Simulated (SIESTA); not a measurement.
An input for SIESTA 5.4.2 (BiO):

BiO.fdf

```
SystemName                      BiO
SystemLabel                     BiO
NumberOfSpecies                 2
NumberOfAtoms                   2
%block ChemicalSpeciesLabel
  1  83 Bi
  2   8 O
%endblock ChemicalSpeciesLabel

UseStructFile                   true

%block kgrid.MonkhorstPack
    8   0   0  0.0
    0   8   0  0.0
    0   0   8  0.0
%endblock kgrid.MonkhorstPack
XC.Functional                   GGA
XC.Authors                      PBE
PAO.BasisSize                   DZP
PAO.EnergyShift                 0.003 Ry
Mesh.Cutoff                     800 Ry
OccupationFunction              FD
ElectronicTemperature           0.05 eV
MaxSCFIterations                75
SCF.MustConverge                false
SCF.Mixer.Method                Pulay
SCF.Mixer.Weight                0.25
SCF.Mixer.History               8
SCF.DM.Tolerance                5.0e-05
SCF.H.Tolerance                 1.0e-03 eV
WriteForces                     true
Charge.Mulliken                 end
%block PAO.Basis
  Bi 4
  n=6 0 2
    5.784 0.000
  n=6 1 2
    8.130 0.000
  n=5 2 2
    3.882 0.000
  n=6 2 1
    8.130
%endblock PAO.Basis
Spin                            spin-orbit
```

Contents of BiO.STRUCT_IN:

```
   1.9998985427     1.1546419620     3.1223286876
  -1.9998985427     1.1546419620     3.1223286876
   0.0000000000    -2.3092839240     3.1223286876
2
1  83    0.0072720000     0.0072720000     0.0072720000
2   8    0.2677280000     0.2677280000     0.2677280000
```

Potentials or basis: PseudoDojo 0.4 standard (PBE files), DZP (energy shift 0.003 Ry; two zetas on semicore shells).

Run with:

```console
$ siesta < BiO.fdf > BiO.out 2>&1
```

Task: Does this run start?

Result: The run stopped without a result. It printed:

BiO.out:

```text
Version         : 5.4.2

                           ***********************
                           *  WELCOME TO SIESTA  *
                           ***********************

 NOTE: Siesta V5 introduces some new defaults for basis-set generation
 NOTE: which might lead to slightly different numerical results.
 NOTE: Please see the manual for full details and compatibility measures.

[... 169 lines left out ...]
Choosing vlocal chloc cutoff:  4.114026
qtot up to nchloc:   15.00058255
atom: Maximum radius for chlocal:    4.11403
atom: Maximum radius for r*vlocal+2*Zval:    4.11403
Reading KB projs from Bi psml data
The PSML file does not contain lj projs
Stopping Program from Node:    0
The PSML file does not contain lj projs
Stopping Program from Node:    0

Program received signal SIGABRT: Process abort signal.

Backtrace for this error:
```

The PBE single point behind this (2 atoms in its input) lasted 0.08 s of wall time on one thread of Arm Neoverse V1. The host was shared, so the time is rough.
